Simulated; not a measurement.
Wanted: the native input for a run.

* Task: relaxation of cell and atoms
* Functional: PBEsol
* Potentials or basis: all-electron LAPW, scalar-relativistic
* Basis error allowed: 0.001 eV/atom
* k mesh: 9 × 9 × 9
* Occupations: fermi-dirac, width 0.05 eV
* Spin: no spin polarisation
* Target pressure: 20 GPa

Crystal: YN.

```
CELL_PARAMETERS angstrom
0.00000 2.43850 2.43850
2.43850 0.00000 2.43850
2.43850 2.43850 0.00000
ATOMIC_POSITIONS crystal
Y 0.00000 0.00000 0.00000
N 0.50000 0.50000 0.50000
```

These files were run (other wordings do the same):

input.yaml

```yaml
crystal:
  lattice:
    - [0.0, 2.4385, 2.4385]
    - [2.4385, 0.0, 2.4385]
    - [2.4385, 2.4385, 0.0]
  atoms:
    - { symbol: "Y", position: [0.0, 0.0, 0.0] }
    - { symbol: "N", position: [0.5, 0.5, 0.5] }
kpoints:
  mp_grid: { grid: [9, 9, 9] }
scf:
  occupations: { method: fermi_dirac, width: 0.05 }
hamiltonian:
  xc: pbesol
  pseudopotentials: { kind: all_electron, lapw: { basis_error: 0.001 } }
output:
  forces: true
  stress: true
relax:
  f_tol: 0.01
  max_steps: 60
  cell: { p_target: 20 }
```

Potentials or basis: all-electron LAPW, scalar-relativistic.

Launch:

```sh
$ dft run input.yaml --threads 1 --pin off --max-ram 3072MiB --backend cpu --events-out ev --progress --plain --runs-dir out
```

It gave:

The relaxed volume is 13.01 Å³/atom. The relaxed cell is a = 3.326 Å, b = 3.326 Å, c = 3.326 Å, α = 60.00°, β = 60.00°, γ = 60.00°. The space group after relaxing (to 0.05 Å) is Fm-3m (No. 225), the energy change on relaxing (the enthalpy is what falls) is +74.0 meV/atom and the ionic steps are 6. The pressure after relaxing is 20.0 GPa.

It took 35 s on 1 thread of Arm Neoverse N1, with other jobs on the host, peak memory 0.27 GiB.
